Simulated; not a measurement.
Input, command and steps of a relaxation.

```yaml
crystal:
  lattice:
    - [0.0, 5.9597881066, -5.9597881066]
    - [5.9597881066, 5.9597881066, 0.0]
    - [5.9597881066, 0.0, -5.9597881066]
  atoms:
    - { symbol: In, position: [0.0046768077, 0.0025242434, 0.5108814665], spin: 0.2 }
    - { symbol: In, position: [0.0, 0.5, 0.5] }
    - { symbol: In, position: [0.5, 0.0, 0.5] }
    - { symbol: In, position: [0.5, 0.5, 0.5] }
    - { symbol: In, position: [-0.0029971417, 0.0073566207, 0.9908855966], spin: 0.2 }
    - { symbol: In, position: [0.006794564, 0.4994607186, 1.0004548773], spin: 0.2 }
    - { symbol: In, position: [0.4991882875, 0.0019045218, 1.0007685087], spin: 0.2 }
    - { symbol: In, position: [0.5, 0.5, 1.0] }
    - { symbol: C, position: [0.1338830824, 0.1264690382, 0.1138151902], spin: 0.2 }
    - { symbol: P, position: [0.125, 0.625, 0.125] }
    - { symbol: P, position: [0.625, 0.125, 0.125] }
    - { symbol: P, position: [0.625, 0.625, 0.125] }
    - { symbol: P, position: [0.125, 0.125, 0.625] }
    - { symbol: P, position: [0.125, 0.625, 0.625] }
    - { symbol: P, position: [0.625, 0.125, 0.625] }
    - { symbol: P, position: [0.625, 0.625, 0.625] }
  host:
    lattice:
      - [0.0, 2.9798940533, 2.9798940533]
      - [2.9798940533, 0.0, 2.9798940533]
      - [2.9798940533, 2.9798940533, 0.0]
    atoms:
      - { symbol: In, position: [0.0, 0.0, 0.0] }
      - { symbol: P, position: [0.75, 0.75, 0.75] }
basis:
  ecutwfc: 420
  xc_grid: 2
kpoints:
  mp_grid: { grid: [3, 3, 3], shift: [0.0, 0.0, 0.0] }
hamiltonian:
  xc: pbe
scf:
  occupations: { method: gaussian, width: 0.02 }
output:
  forces: true
  stress: false
  eigenvalues: true
  populations: true
  charged_corrections:
    defect_position: [0.125, 0.125, 0.125]
    epsilon: [[15.0788, 0.0, 0.0], [0.0, 15.0788, 0.0], [0.0, 0.0, 15.0788]]
magnetization:
  spin_polarized: true
relax:
  adjacent_minimum: "off"
  f_tol: 0.025
  max_steps: 45
```

```bash
dft run input.yaml --threads 4 --pin off --max-ram 8192MiB --backend cpu --events-out ev --progress --plain --runs-dir out
```

Level of theory: DFT PBE, scalar-relativistic, plane waves, PAW.

The cell holds a point defect: C on a P site (c), neutral.

Of 5 frames 4 are shown, positions in Å and forces in eV/Å; the SCF threshold varies from step to step.

```xyz
16
Lattice="0.0000 5.9598 -5.9598 5.9598 5.9598 0.0000 5.9598 0.0000 -5.9598" Properties=species:S:1:pos:R:3:forces:R:3 pbc="T T T" step=1 free_energy_over_end_meV_per_atom=77.96
In    3.0598    0.0429   -3.0726   -1.3058    0.0239    1.3968
In    5.9598    2.9799   -2.9799    0.0831    0.1002    0.1253
In    2.9799    2.9799   -5.9598   -0.0912    0.1044   -0.1326
In    5.9598    5.9598   -5.9598   -0.0651    0.0224    0.0463
In    5.9493    0.0260   -5.8876    1.0004    0.5486   -1.4596
In    8.9392    3.0172   -6.0030   -0.8721   -1.1986   -0.5725
In    5.9757    2.9864   -8.9394    0.7284   -1.0089    0.8799
In    8.9397    5.9598   -8.9397    0.0692    0.0324   -0.0369
C     1.4320    1.5516   -1.4762    0.0175    0.0547    0.1058
P     4.4698    4.4698   -1.4899    0.2337    0.2678   -0.0293
P     1.4899    4.4698   -4.4698    0.1099    0.0059    0.0394
P     4.4698    7.4497   -4.4698   -0.0806    0.1317   -0.1043
P     4.4698    1.4899   -4.4698    0.2190    0.6956   -0.2115
P     7.4497    4.4698   -4.4698    0.0219    0.1027    0.0223
P     4.4698    4.4698   -7.4497   -0.0678    0.1411   -0.0705
P     7.4497    7.4497   -7.4497   -0.0003   -0.0238    0.0014
16
Lattice="0.0000 5.9598 -5.9598 5.9598 5.9598 0.0000 5.9598 0.0000 -5.9598" Properties=species:S:1:pos:R:3:forces:R:3 pbc="T T T" step=2 free_energy_over_end_meV_per_atom=18.50
In    2.9393    0.0992   -2.9457   -0.6712    0.3561    0.6757
In    5.9693    2.9940   -2.9671   -0.0857    0.0796   -0.1203
In    2.9709    2.9942   -5.9744    0.1078    0.0774    0.1029
In    5.9517    5.9631   -5.9546   -0.0647   -0.0994    0.0797
In    6.0569    0.1089   -6.0275    0.5063    0.4263   -0.6201
In    8.8483    2.9019   -6.0791   -0.4958   -0.5280   -0.3889
In    6.0575    2.8834   -8.8472    0.4390   -0.4460    0.4506
In    8.9486    5.9642   -8.9447    0.0827   -0.0971   -0.0915
C     1.4462    1.5411   -1.4666    0.1556   -0.1604   -0.0527
P     4.4743    4.4797   -1.4762    0.0439    0.0783    0.0854
P     1.4812    4.4722   -4.4666   -0.0820    0.0251    0.0062
P     4.4655    7.4704   -4.4759   -0.0224    0.1136   -0.0107
P     4.4733    1.5042   -4.4734    0.0465    0.0826   -0.0457
P     7.4604    4.4737   -4.4737    0.0724    0.0452    0.0188
P     4.4709    4.4770   -7.4644   -0.0334    0.0465   -0.0874
P     7.4496    7.4451   -7.4497    0.0011    0.0003   -0.0021
16
Lattice="0.0000 5.9598 -5.9598 5.9598 5.9598 0.0000 5.9598 0.0000 -5.9598" Properties=species:S:1:pos:R:3:forces:R:3 pbc="T T T" step=3 free_energy_over_end_meV_per_atom=0.97
In    2.8190    0.1924   -2.8253    0.0997   -0.1772   -0.0805
In    5.9457    3.0087   -2.9969   -0.0073    0.0353    0.0023
In    2.9960    3.0077   -5.9446    0.0143    0.0353   -0.0091
In    5.9398    5.9449   -5.9405   -0.0305    0.0099    0.0033
In    6.1430    0.1926   -6.1280   -0.1575   -0.1631    0.1017
In    8.7623    2.8197   -6.1503    0.1537    0.1296    0.1804
In    6.1382    2.8142   -8.7691   -0.1661    0.1192   -0.1122
In    8.9622    5.9439   -8.9626    0.0355    0.0074   -0.0186
C     1.4991    1.4833   -1.4995   -0.0576    0.1415    0.0168
P     4.4778    4.4845   -1.4471   -0.0253   -0.0035   -0.0194
P     1.4482    4.4798   -4.4731    0.0215   -0.0077    0.0293
P     4.4654    7.5019   -4.4746    0.0038   -0.0152    0.0076
P     4.4691    1.4709   -4.4684    0.0504    0.0141   -0.0494
P     7.4895    4.4860   -4.4630   -0.0058   -0.0556   -0.0751
P     4.4576    4.4869   -7.4924    0.0853   -0.0586    0.0127
P     7.4513    7.4547   -7.4514   -0.0141   -0.0112    0.0101
16
Lattice="0.0000 5.9598 -5.9598 5.9598 5.9598 0.0000 5.9598 0.0000 -5.9598" Properties=species:S:1:pos:R:3:forces:R:3 pbc="T T T" step=5 free_energy_over_end_meV_per_atom=0.00
In    2.8227    0.1687   -2.8221   -0.0130    0.0197    0.0039
In    5.9436    3.0099   -3.0037   -0.0043    0.0009    0.0028
In    3.0014    3.0098   -5.9439   -0.0073   -0.0007    0.0074
In    5.9426    5.9522   -5.9436   -0.0035    0.0059    0.0087
In    6.1210    0.1685   -6.1251    0.0110    0.0159    0.0033
In    8.7823    2.8312   -6.1247   -0.0189   -0.0167   -0.0086
In    6.1216    2.8311   -8.7814    0.0154   -0.0159    0.0073
In    8.9617    5.9523   -8.9640   -0.0087    0.0052    0.0057
C     1.4906    1.4996   -1.4920    0.0061    0.0026   -0.0042
P     4.4697    4.4811   -1.4580    0.0104   -0.0043   -0.0098
P     1.4549    4.4808   -4.4707    0.0063   -0.0017   -0.0131
P     4.4706    7.4994   -4.4723    0.0077   -0.0134   -0.0048
P     4.4713    1.4650   -4.4726   -0.0006   -0.0026    0.0003
P     7.4874    4.4810   -4.4740   -0.0034    0.0014    0.0072
P     4.4723    4.4808   -7.4868   -0.0067    0.0011    0.0014
P     7.4502    7.4608   -7.4518    0.0095    0.0027   -0.0075
```

Time: 7.9 min on 4 threads of Intel(R) Xeon(R) Processor @ 2.10GHz (Emerald Rapids), on a shared host, peak memory 1.6 GiB.